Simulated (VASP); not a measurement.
Wanted: the native input for a VASP 6.6.1 run.

- Task: relaxation of cell and atoms
- Functional: PBEsol
- Potentials or basis: VASP PAW PBE potentials, release 64 (Pb_d, Ca_sv, O)
- Cutoff: 600 eV
- k mesh: 6 × 6 × 6
- Occupations: fermi-dirac, width 0.05 eV
- Spin: no spin polarisation
- Further INCAR settings: ALGO = Fast; EDIFF = 1e-06; IBRION = 2; EDIFFG = -0.01; NSW = 40; ISIF = 3

The structure of Ca3PbO lies in POSCAR:

```
Ca3PbO
1.0
    4.8470000000      0.0000000000      0.0000000000
    0.0000000000      4.8470000000      0.0000000000
    0.0000000000      0.0000000000      4.8470000000
Pb Ca O
1 3 1
Direct
    0.0000000000      0.0000000000      0.0000000000
    0.5000000000      0.5000000000      0.0000000000
    0.5000000000      0.0000000000      0.5000000000
    0.0000000000      0.5000000000      0.5000000000
    0.5000000000      0.5000000000      0.5000000000
```

The input as run:

INCAR

```
PREC = Accurate
ENCUT = 600
EDIFF = 1E-6
ISMEAR = -1
SIGMA = 0.05
LREAL = False
LASPH = True
NELM = 80
ALGO = Fast
ISIF = 3
LWAVE = False
LCHARG = False
GGA = PS
IBRION = 2
NSW = 40
EDIFFG = -0.01
```

KPOINTS

```
Automatic mesh
0
Gamma
  6 6 6
```

Potentials or basis: VASP PAW PBE potentials, release 64 (Pb_d, Ca_sv, O).

Run with:

```console
$ cat potpaw_PBE.64/Pb_d/POTCAR potpaw_PBE.64/Ca_sv/POTCAR potpaw_PBE.64/O/POTCAR > POTCAR
$ mpirun -np 1 vasp_std > vasp.out
```

Results of the run:

| Property | Result |
| --- | --- |
| Relaxed volume | 22.18 Å³/atom |
| Relaxed cell | a = 4.804 Å, b = 4.804 Å, c = 4.804 Å, α = 90.00°, β = 90.00°, γ = 90.00° |
| Space group after relaxing (to 0.05 Å) | Pm-3m (No. 221) |
| Energy gained by relaxing | 2.7 meV/atom |
| Ionic steps | 3 |
| Pressure after relaxing | 0.0 GPa |
| Band gap on the k mesh | none (metal or under the smearing width) |

Caveat: the PAW data sets were made with another functional, which shifts forces and pressure a little.

It took 2.7 min on 1 thread of Intel(R) Xeon(R) 6975P-C (Granite Rapids), on a shared host, peak memory 0.3 GiB.
